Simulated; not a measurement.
The system is Zr2CN.

```xyz
4
Lattice="1.6450 0.9497 5.3726 -1.6450 0.9497 5.3726 0.0000 -1.8995 5.3726" Properties=species:S:1:pos:R:3 pbc="T T T"
Zr    0.0000    0.0000    4.0445
Zr    0.0000    0.0000   12.0734
N     0.0000    0.0000    8.0589
C     0.0000    0.0000    0.0000
```

The cell comes from a database or a generator and needn't be the stable form of this composition.

Base run:

```yaml
Program: an electronic-structure code
Functional: r2SCAN
Potentials_or_basis: built-in PAW
Cutoff: "500 eV (not typed: the program's choice for these potentials)"
k_mesh: 9 × 9 × 9
Occupations: fermi-dirac, width 0.05 eV
Spin: no spin polarisation
```

Its results: band gap on the k mesh none (metal or under the smearing width); pressure -0.2 GPa; largest force 0.013 eV/Å.

The run is repeated on the same cell with these changes: functional from r2SCAN to PBEsol; cutoff from 500 eV (not typed: the program's choice for these potentials) to 420 eV (not typed: the program's choice for these potentials); spin from no spin polarisation to spin-orbit coupling, no magnetisation; potential files from those of the base run to others of the same set. What comes out?

Band gap on the k mesh none (metal or under the smearing width); pressure -5.9 GPa; largest force 0.087 eV/Å.

Several settings changed at once, so the effect can't be laid on one alone.

Caveats: the PAW data sets come from PBE, with cores solved anew for the run's functional, which leaves a small shift of forces and pressure.

Wall time of the runs with 4 atoms in the input: r2SCAN band structure, 11 s; PBEsol band structure with spin-orbit coupling, 41 s. They ran on 2 threads of Intel Xeon Platinum 8259CL (Skylake/Cascade Lake). Launch command: `dft run input.yaml --threads 2 --pin off --max-ram 5632MiB --backend cpu --events-out ev --progress --plain --runs-dir out`. Each time covers all that its run computed. The hosts were shared, and the program was a development build.
